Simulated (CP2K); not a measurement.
Wanted: the native input for a CP2K 2026.2 run.

| Item | Value |
| --- | --- |
| Task | relaxation of cell and atoms |
| Functional | PBE |
| Potentials or basis | POTENTIAL_UZH Ca GTH-PBE-q10, F GTH-PBE-q7; DZVP-MOLOPT-PBE-GTH basis |
| Density cutoff | 10204 eV |
| k mesh | 7 × 7 × 7 |
| Occupations | fermi-dirac, width 0.05 eV |
| Spin | no spin polarisation |
| SCF solver | diagonalisation with k points |
| Quickstep method | GPW |
| EPS_DEFAULT | 1.0E-9 |
| EPS_SCF | 1.0E-6 |
| MAX_SCF | 100 |
| SCF_GUESS | ATOMIC |
| Mesh centred on Gamma | yes |
| CHOLESKY | OFF |
| EPS_EIGVAL | 1.0E-7 |
| MIXING METHOD | BROYDEN_MIXING |
| MIXING ALPHA | 0.4 |
| NBUFFER | 8 |
| NGRIDS | 5 |
| EXTRAPOLATION | USE_PREV_P |
| Basis sets | Ca DZVP-MOLOPT-PBE-GTH-q10, F DZVP-MOLOPT-PBE-GTH-q7 |
| Potentials | Ca GTH-PBE-q10 of POTENTIAL_UZH, F GTH-PBE-q7 of POTENTIAL_UZH |
| ADDED_MOS | [12] |
| Optimiser | BFGS |
| Most steps | 40 |
| KEEP_SPACE_GROUP | yes |
| Force threshold (eV/A) | 0.03 eV/Å |
| PRESSURE_TOLERANCE (bar) | 500 bar |
| Target pressure (GPa) | 0 GPa |
| REL_CUTOFF (Ry) | 60 Ry |
| MIXING BETA (1/bohr) | 1.5 1/bohr |
| CUTOFF of the grids | 750 Ry |

Crystal: CaF2 (Fluorite).

```
Ca F
1.0
     3.86222    0.00000    0.00000
     1.93111    3.34478    0.00000
     1.93111    1.11493    3.15349
Ca F
1 2
Direct
  0.00000 0.00000 0.00000
  0.75000 0.75000 0.75000
  0.25000 0.25000 0.25000
```

The input as run:

caf2_vcrelax.inp

```
&GLOBAL
  PROJECT caf2_vcrelax
  RUN_TYPE CELL_OPT
  PRINT_LEVEL LOW
&END GLOBAL
&FORCE_EVAL
  METHOD QS
  STRESS_TENSOR ANALYTICAL
  &DFT
    BASIS_SET_FILE_NAME BASIS_MOLOPT_UZH
    POTENTIAL_FILE_NAME POTENTIAL_UZH
    &MGRID
      CUTOFF 750
      REL_CUTOFF 60
      NGRIDS 5
    &END MGRID
    &QS
      METHOD GPW
      EPS_DEFAULT 1.0E-9
      EXTRAPOLATION USE_PREV_P
    &END QS
    &KPOINTS
      SCHEME MONKHORST-PACK 7 7 7
      GAMMA_CENTERED T
    &END KPOINTS
    &SCF
      SCF_GUESS ATOMIC
      EPS_SCF 1.0E-6
      MAX_SCF 100
      ADDED_MOS 12
      CHOLESKY OFF
      EPS_EIGVAL 1.0E-7
      &DIAGONALIZATION ON
        ALGORITHM STANDARD
      &END DIAGONALIZATION
      &MIXING ON
        METHOD BROYDEN_MIXING
        ALPHA 0.4
        BETA 1.5
        NBUFFER 8
      &END MIXING
      &SMEAR ON
        METHOD FERMI_DIRAC
        ELECTRONIC_TEMPERATURE [K] 580.226
      &END SMEAR
    &END SCF
    &XC
      &XC_FUNCTIONAL PBE
      &END XC_FUNCTIONAL
    &END XC
    &PRINT
      &KPOINTS ON
      &END KPOINTS
      &MULLIKEN ON
        &EACH
          CELL_OPT 0
        &END EACH
        ADD_LAST NUMERIC
      &END MULLIKEN
      &MO ON
        ENERGIES T
        OCCUPATION_NUMBERS T
        &EACH
          QS_SCF 0
          CELL_OPT 0
        &END EACH
        ADD_LAST NUMERIC
      &END MO
      &LOWDIN ON
        &EACH
          CELL_OPT 0
        &END EACH
        ADD_LAST NUMERIC
      &END LOWDIN
      &HIRSHFELD ON
        SHAPE_FUNCTION DENSITY
        &EACH
          CELL_OPT 0
        &END EACH
        ADD_LAST NUMERIC
      &END HIRSHFELD
    &END PRINT
  &END DFT
  &SUBSYS
    &CELL
      A 3.8622172388 0.0000000000 0.0000000000
      B 1.9311086194 3.3447782438 0.0000000000
      C 1.9311086194 1.1149260813 3.1534871703
      PERIODIC XYZ
    &END CELL
    &COORD
      SCALED
      Ca  0.0000000000 0.0000000000 0.0000000000
      F   0.7500000000 0.7500000000 0.7500000000
      F   0.2500000000 0.2500000000 0.2500000000
    &END COORD
    &KIND Ca
      BASIS_SET DZVP-MOLOPT-PBE-GTH-q10
      POTENTIAL GTH-PBE-q10
    &END KIND
    &KIND F
      BASIS_SET DZVP-MOLOPT-PBE-GTH-q7
      POTENTIAL GTH-PBE-q7
    &END KIND
    &PRINT
      &ATOMIC_COORDINATES ON
      &END ATOMIC_COORDINATES
      &CELL ON
      &END CELL
    &END PRINT
  &END SUBSYS
  &PRINT
    &FORCES ON
    &END FORCES
    &STRESS_TENSOR ON
    &END STRESS_TENSOR
  &END PRINT
&END FORCE_EVAL
&MOTION
  &CELL_OPT
    OPTIMIZER BFGS
    MAX_ITER 40
    MAX_FORCE [eV*angstrom^-1] 0.03
    RMS_FORCE [eV*angstrom^-1] 0.03
    MAX_DR 1.0E-2
    RMS_DR 1.0E-2
    EXTERNAL_PRESSURE [bar] 0.0
    PRESSURE_TOLERANCE [bar] 500
    KEEP_SPACE_GROUP T
  &END CELL_OPT
  &PRINT
    &TRAJECTORY ON
    &END TRAJECTORY
    &CELL ON
    &END CELL
    &FORCES ON
    &END FORCES
    &STRESS ON
    &END STRESS
    &RESTART OFF
    &END RESTART
    &RESTART_HISTORY OFF
    &END RESTART_HISTORY
  &END PRINT
&END MOTION
```

Potentials or basis: POTENTIAL_UZH Ca GTH-PBE-q10, F GTH-PBE-q7; DZVP-MOLOPT-PBE-GTH basis.

The run is started by

```console
$ OMP_NUM_THREADS=1 cp2k.psmp -i caf2_vcrelax.inp -o caf2_vcrelax.out
```

It gave:

* Relaxed volume: 14.14 Å³/atom
* Relaxed cell: a = 3.903 Å, b = 3.903 Å, c = 3.904 Å, α = 60.46°, β = 60.35°, γ = 60.35°
* Space group after relaxing (to 0.05 Å): Fm-3m (No. 225)
* Energy gained by relaxing: 4.9 meV/atom
* Ionic steps: 5
* Pressure after relaxing: 0.0 GPa
* Band gap on the k mesh: 7.09 eV, indirect (least direct gap 7.32 eV)
* Mulliken charges: Ca +1.45; F -0.73 e
* Hirshfeld charges: Ca +0.44; F -0.22 e

Caveat: Mulliken charges move with the basis; an odd mesh through Γ misses points on the zone boundary, where band edges often lie; the basis of atomic orbitals isn't converged, which shifts pressures, moduli and gaps; the run breaks the cell's symmetry a little.

It took 80 s on 1 thread of Arm Neoverse V2, on a shared host, peak memory 0.45 GiB.
